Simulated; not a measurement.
Runs of the program on MnRh. The structure is cubic, space group Pm-3m (No. 221). The conventional cell has a = 3.044 Å, b = 3.044 Å, c = 3.044 Å, α = 90.00°, β = 90.00°, γ = 90.00°. Rh (site symmetry m-3m) is surrounded by 8 Mn at 2.64 Å. Mn (site symmetry m-3m) is surrounded by 8 Rh at 2.64 Å.

```tsv
spin	fixed moment (μB)	k mesh	gap on the mesh (eV)	pressure (GPa)	moment (μB)
collinear, ferromagnetic start	1.1	7 × 7 × 7	-	-23.4	1.10
collinear, ferromagnetic start	-	9 × 9 × 9	none	-10.2	4.08
collinear, antiferromagnetic start	-	9 × 9 × 9	none	-10.2	4.08
collinear, ferrimagnetic start	-	9 × 9 × 9	none	-10.2	4.08
collinear, random start	-	9 × 9 × 9	none	-10.2	4.08
collinear, ferromagnetic start	3.4	7 × 7 × 7	-	-13.4	3.40
collinear, ferromagnetic start	2.3	7 × 7 × 7	-	-17.7	2.30
collinear, ferromagnetic start	6.9	7 × 7 × 7	-	(a)	6.90
```

Alike in all rows: task single point; level PBEsol; potentials or basis built-in PAW; cell as given; cutoff (eV) 420; smearing fermi-dirac 0.05 eV.

Problem. Estimate the missing entries.

Solution. (a) 27.1.

Caveats: the PAW data sets come from PBE, with cores solved anew for the run's functional, which leaves a small shift of forces and pressure; the total moment is fixed, so each spin has its own Fermi level (some runs); the thresholds are loose for stress (some runs); the starting moments weren't kept (some runs).

A k mesh can miss the band edges, and the runs leave out spin-orbit coupling on Rh.

A gap of «none» marks a metal or a gap under the smearing width.

Time and hardware: 8 timed runs behind this (PBEsol single point; inputs of 2 atoms) needed 1.4 to 2.9 s of wall time each (median 2.1 s), on 2 threads of Arm Neoverse V2. Launch command: `dft run input.yaml --threads 2 --pin off --max-ram 5632MiB --backend cpu --events-out ev --progress --plain --runs-dir out`. The hosts were shared with other jobs. The program was a development build.
